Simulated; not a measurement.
**ZrTi: the effect of strain**

ZrTi:

```
Zr Ti
1.0
     3.10899    0.00000    0.00000
    -1.55450    2.69247    0.00000
     0.00000    0.00000    4.96967
Zr Ti
1 1
Cartesian
  0.0000 0.0000 0.0000
  0.0000 1.7950 2.4848
```

The cell comes from a database or a generator and needn't be the stable form of this composition.

The cell isn't the ideal one: strained by +1 %.

Alike in all runs:

```yaml
Program: an electronic-structure code
Task: relaxation of the atoms
Functional: PBE
Potentials_or_basis: built-in PAW
Cutoff: "420 eV (not typed: the program's choice for these potentials)"
k_mesh: 10 × 10 × 6
Occupations: fermi-dirac, width 0.05 eV
Spin: no spin polarisation
```

Each run relaxes the cell or the atoms first.

One run gave: pressure 0.5 GPa. Which strain did it use?
A. -0.01
B. 0.04
C. 0.01
D. -0.04

A.

| strain | pressure (GPa) |
| --- | --- |
| 0.01 | -1.5 |
| -0.04 | 4.0 |
| -0.01 | 0.5 |
| 0.04 | -4.1 |

Caveats: the relaxation stopped at its first step, so nothing moved; the thresholds are loose for stress.

Time and hardware: 4 timed runs behind this (PBE relaxation; inputs of 2 atoms) took 3 to 3.7 s of wall time each, on 2 threads of Intel Xeon at 2.7 GHz. The hosts were shared, and the program was a development build.
